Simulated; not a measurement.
A first try at a test of the smearing width of Al, space group Fm-3m, using the DFT code, driven from Python.

`smear_al.py`:
```python
# -*- coding: utf-8 -*-
"""Smearing width test for Al."""

import dft as az

FUNCTIONAL = "pbe"

al = (
    az.Lattice.of([0.0, 2.024805, 2.024805], [2.024805, 0.0, 2.024805], [2.024805, 2.024805, 0.0])
    .atom("Al", [0.0, 0.0, 0.0])
)

calculation = (
    al.calculation()
    .basis(18 * az.Ha)
    .kpoints(13)
    .functional(FUNCTIONAL)
    .forces()
    .stress()
)

rows = []
for value in [0.3, 0.2, 0.1, 0.05]:
    summary = calculation.occupations("fermi_dirac", width=value).run().report()
    rows.append((value, summary["free_energy_ev"] / len(summary["lattice"]["sites"]), summary["n_iterations"], sum(summary["stress_gpa"][i][i] for i in range(3)) / 3, max(abs(f) for row in summary["forces_ev_ang"] for f in row), summary["n_kpoints"]))

print("  width (eV)   F/atom (eV)    iterations       P (GPa)  max component (eV/A)      k-points")
for row in rows:
    print(f"{str(row[0]):>12s}  {row[1]:12.5f}  {row[2]:12d}  {row[3]:12.3f}  {row[4]:20.4f}  {row[5]:12d}")

# differences from the last row
for row in rows[:-1]:
    shift = 1000 * (row[1] - rows[-1][1])
    print(f"{row[0]}: {shift:+.2f} meV/atom" + ("  (within 2 meV)" if abs(shift) < 2 else ""))
```

```console
$ python smear_al.py
Traceback (most recent call last):
  File "smear_al.py", line 24, in <module>
    summary = calculation.occupations("fermi_dirac", width=value).run().report()
TypeError: 'dict' object is not callable
```

What is wrong, and how is it mended?

The fault: report is a dict, not a method. Mended:

```diff
--- before
+++ after
@@ -23,3 +23,3 @@
 for value in [0.3, 0.2, 0.1, 0.05]:
-    summary = calculation.occupations("fermi_dirac", width=value).run().report()
+    summary = calculation.occupations("fermi_dirac", width=value).run().report
     rows.append((value, summary["free_energy_ev"] / len(summary["lattice"]["sites"]), summary["n_iterations"], sum(summary["stress_gpa"][i][i] for i in range(3)) / 3, max(abs(f) for row in summary["forces_ev_ang"] for f in row), summary["n_kpoints"]))
```

After the fix:

```console
$ python smear_al.py
  width (eV)   F/atom (eV)    iterations       P (GPa)  max component (eV/A)      k-points
         0.3    -537.56189             6        -0.099                0.0000            84
         0.2    -537.52756             6        -0.362                0.0000            84
         0.1    -537.50626             6        -0.569                0.0000            84
        0.05    -537.50082             6        -0.593                0.0000            84
0.3: -61.07 meV/atom
0.2: -26.74 meV/atom
0.1: -5.44 meV/atom
```

Caveats:
- The mesh is modest for a metal, so energies can be off by several to tens of meV an atom and pressures by half a GPa or more; differences at equal mesh fare better.
- A Fermi-Dirac width this large means warm electrons, whose thermal share enters the free energy.
- Forces vanish by symmetry here and test nothing.
- The narrowest width needs the finest mesh, so the last row is no converged reference.
- Pressure is positive in compression.
- Run time: 3 s on 1 thread of Arm Neoverse V2 (shared host), peak memory 0.31 GiB.
